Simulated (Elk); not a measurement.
SnSe₂: strain and displacement

```
Sn Se
1.0
     3.84190    0.00000    0.00000
    -1.92095    3.32718    0.00000
     0.00000    0.00000    6.48588
Sn Se
1 2
Cartesian
  0.0000 0.0000 0.0000
  1.9209 1.1091 4.9105
  0.0000 2.2181 1.5754
```

Atoms are numbered in the order listed.

Structure from Materials Project entry mp-665 (possibly hypothetical), not relaxed further.

No spin–orbit coupling, which matters for the heavy atoms here.

Computed with DFT, PBE, all-electron APW+lo, Dirac cores, scalar-relativistic bands (Elk 11.2.3 with local patches).

Settings: a Γ-centred 7×7×4 k mesh, Fermi–Dirac smearing of 0.0272 eV, R·Kmax = 8 on the mean sphere radius, lmax = 10, no spin polarisation; no run of a second program bears this one out, and levels, gaps and moments can depend on Elk's basis and start.

x, y and z are the Cartesian axes of the cell as listed; fractional coordinates follow a strain, and an engineering shear is twice the off-diagonal strain component.

Vzz stands for the principal value of largest size of the field-gradient tensor, whatever its axis.

Spin–orbit coupling is left out, which moves gradients at and beside heavy atoms by some per cent and at worst by a factor of two.

(1) One change gave: Vzz in 10²¹ V/m²: Sn1 0.01 → -3.35 (η = 0.37), Se2 -7.72 → -7.95 (η = 0.99); gap on the k mesh 0.82 → 0.58 eV. Which change was it?
A. equal xy, yz and zx engineering shear strains of -3 %
B. equal xy, yz and zx engineering shear strains of -1 %
C. equal xy, yz and zx engineering shear strains of -2 %
D. equal xy, yz and zx engineering shear strains of +3 %
E. equal xy, yz and zx engineering shear strains of +2 %

## Answers

(1) A. For equal xy, yz and zx engineering shear strains of -1 %: Vzz in 10²¹ V/m²: Sn1 0.01 → -1.11 (η = 0.37), Se2 -7.72 → -7.74 (η = 0.35); gap on the k mesh 0.82 → 0.74 eV. For equal xy, yz and zx engineering shear strains of +2 %: Vzz in 10²¹ V/m²: Sn1 0.01 → 2.24 (η = 0.44), Se2 -7.72 → -7.81 (η = 0.70); gap on the k mesh 0.82 → 0.68 eV. For equal xy, yz and zx engineering shear strains of -2 %: Vzz in 10²¹ V/m²: Sn1 0.01 → -2.23 (η = 0.37), Se2 -7.72 → -7.82 (η = 0.68); gap on the k mesh 0.82 → 0.66 eV. For equal xy, yz and zx engineering shear strains of +3 %: Vzz in 10²¹ V/m²: Sn1 0.01 → 3.36 (η = 0.44), Se2 -7.72 → 8.07 (η = 0.97); gap on the k mesh 0.82 → 0.61 eV.

Run times: 6 timed runs behind this (inputs of 3 atoms) needed 3.5 to 3.8 min of wall time each (median 3.6 min), on one thread of Arm Neoverse N1 or Arm Neoverse V1. Launch command: `OMP_NUM_THREADS=1 elk`. The hosts were shared, so the times are rough.
